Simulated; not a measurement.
# TiAl₂: do energies and stresses tell the same story?

Level of theory: DFT PBE, scalar-relativistic, plane waves, PAW.

Cutoff 420 eV; k points 10×10×10 on the computed 6-atom cell (Γ-centred); Gaussian smearing, width 0.10 eV; no spin polarisation.

Relaxed cell: Cmmm, a = 3.933 Å, b = 12.149 Å, c = 4.008 Å, α = 90.00°, β = 90.00°, γ = 90.00°, 6 atoms in the primitive cell. Whether it is the stable form of this composition wasn't checked.

Energies at zero smearing and pressures from the stress tensor, at volumes with shape and atoms relaxed:
```
V (Å³/atom) E − E(first) (meV/atom) P (GPa)
     14.045                     0.00    17.93
     14.524                   -45.07    12.38
     15.002                   -74.76     7.62
     15.481                   -91.25     3.53
     15.960                   -96.40     0.01
     16.439                   -91.80    -3.00
     16.917                   -78.83    -5.60
     17.556                   -50.55    -8.49
```

Question: Check P = −dE/dV between neighbouring volumes, and get the bulk modulus from the pressures alone.

Answer: With 1 eV/Å³ = 160.2 GPa:
```json
{"middle V (Å³/atom)": "14.284", "−ΔE/ΔV (GPa)": "15.081", "mean P (GPa)": "15.157"}
{"middle V (Å³/atom)": "14.763", "−ΔE/ΔV (GPa)": "9.936", "mean P (GPa)": "10.001"}
{"middle V (Å³/atom)": "15.242", "−ΔE/ΔV (GPa)": "5.518", "mean P (GPa)": "5.574"}
{"middle V (Å³/atom)": "15.721", "−ΔE/ΔV (GPa)": "1.722", "mean P (GPa)": "1.772"}
{"middle V (Å³/atom)": "16.199", "−ΔE/ΔV (GPa)": "-1.538", "mean P (GPa)": "-1.495"}
{"middle V (Å³/atom)": "16.678", "−ΔE/ΔV (GPa)": "-4.339", "mean P (GPa)": "-4.301"}
{"middle V (Å³/atom)": "17.237", "−ΔE/ΔV (GPa)": "-7.098", "mean P (GPa)": "-7.041"}
```

The two differ by 0.08 GPa at most. The mean of two end pressures misses the average over a step by about ΔV² P″/12, up to 0.07 GPa here; with that taken off 0.01 GPa remains. Around V = 15.960 Å³/atom, the two neighbours give B = −V ΔP/ΔV = 15.960 × 6.53 / 0.958 = 108.9 GPa, against B0 = 108.3 GPa from the Birch–Murnaghan fit of the energies.

Energies and stresses describe the same equation of state. The mean pressure lies above the energy slope in every interval, as it must when P(V) is convex: a straight line between two end points then runs above the curve. The small remainder after correction suggests that Pulay stress from the finite plane-wave basis is minor at this cutoff. The same kind of finite-step error, one order higher, can account for the pressure-derived bulk modulus of 108.9 GPa lying slightly above the fitted 108.3 GPa, so the gap needn't signal a conflict between the two quantities.

The convexity itself is ordinary anharmonicity. Compression raises the electrons' kinetic energy and the Pauli repulsion between overlapping shells steeply, while expansion weakens the metallic and Ti d–Al p bonding that holds the crystal together, so the lattice softens as it grows. The agreement is a test of internal consistency, not of accuracy: an error of the functional enters energy and stress alike and would leave no trace in this comparison.

Wall times with 6 atoms in the input, where recorded: PBE fixed-volume relaxation (7 runs), 71 s to 2.2 min each on one thread of Intel Xeon Platinum 8259CL (Skylake/Cascade Lake); PBE single point, 3.2 min on one thread of Intel Xeon Platinum 8259CL (Skylake/Cascade Lake); PBE cell relaxation, 4.3 min on one thread of Intel Xeon at 2.5 GHz (Skylake/Cascade Lake). Launch command: `dft run input.yaml --threads 1 --pin off --max-ram 2560MiB --backend cpu --events-out ev --progress --plain --runs-dir out`. The times give a sense of scale, and aren't a controlled comparison. The hosts were shared, and the program was a development build.
